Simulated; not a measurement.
# Ag3Au: equation of state with PBEsol

Crystal: Ag3Au.

```
CELL_PARAMETERS angstrom
4.11109 0.00000 0.00000
0.00000 4.11109 0.00000
0.00000 0.00000 4.11109
ATOMIC_POSITIONS crystal
Au 0.00000 0.00000 0.00000
Ag 0.50000 0.50000 0.00000
Ag 0.00000 0.50000 0.50000
Ag 0.50000 0.00000 0.50000
```

The cell comes from a database or a generator and needn't be the stable form of this composition.

| Property | Result |
| --- | --- |
| Program | unnamed code |
| Task | equation of state |
| Functional | PBEsol |
| Potentials or basis | all-electron LAPW, scalar-relativistic |
| Basis error allowed | 0.001 eV/atom |
| k mesh | 7 × 7 × 7 |
| Occupations | fermi-dirac, width 0.05 eV |
| Spin | no spin polarisation |

```json
{"Equilibrium volume": "16.69 Å³/atom", "Bulk modulus": "132 GPa", "Pressure derivative of the bulk modulus": "6.1"}
```

Energy against volume, from the lowest point:
| volume (Å³/atom) | energy (meV/atom) |
| --- | --- |
| 16.328 | 3.34 |
| 16.676 | 0.00 |
| 17.023 | 2.66 |
| 17.370 | 10.51 |
| 17.718 | 22.82 |
| 18.065 | 38.95 |
| 18.413 | 58.35 |

All runs of the series together: 2.1 min on 2 threads of Arm Neoverse V1, on a shared host.

Spin-orbit coupling is left out, which matters for the levels of Au.
